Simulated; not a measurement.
BePd: strain energy, fitted

BePd, Pm-3m, a = 2.829 Å. The structure is a COD entry; whether it is the stable form wasn't checked. The program: PBE, PAW, 420 eV, Γ-centred 14×14×14 mesh on 2 atoms, Gaussian smearing 0.10 eV; no spin polarisation. Series: equal strain along all axes, cell held, atoms fixed by symmetry; x is the strain in per cent. y is the free energy over the unstrained cell, V0 = 11.318 Å³/atom.

```
x (%) y (meV/atom)
 -3.0             ?
 -2.0         23.67
 -1.0          5.68
  0.0          0.00
  1.0          5.36
  2.0         20.63
  3.0         44.77
```

Problem. Fit y = c2 x² + c3 x³ to the other rows, turn c2 into a modulus, and predict the missing energy.

Solution. Least squares on the rows shown. y = 5.5382 x² − 0.18817 x³. In eV per unit strain² c2 is 55.38; the stiffness is B for this strain (E = 9/2 B V0 ε², shape held): 2 × 55.38 × 160.2 / (9 × 11.318) = 174 GPa. At x = -3.0 the fit asked for gives 54.92 meV/atom. The run gave 55.34 meV/atom, so the fit is 0.42 meV/atom too low, 0.76 % of the span of the series, against an rms of 0.02 meV/atom on the fitted rows. The row lies outside the fitted range. With a term in x⁴ added, a fit to the same known rows predicts 55.02 meV/atom, which recovers part of the miss; the known rows don't hold the rest.

Cost: 7 of the runs behind this (PBE single point; inputs of 2 atoms) took 1.2 to 2.7 s of wall time each (median 1.2 s), on one thread (processor not recorded). The program was a development build.
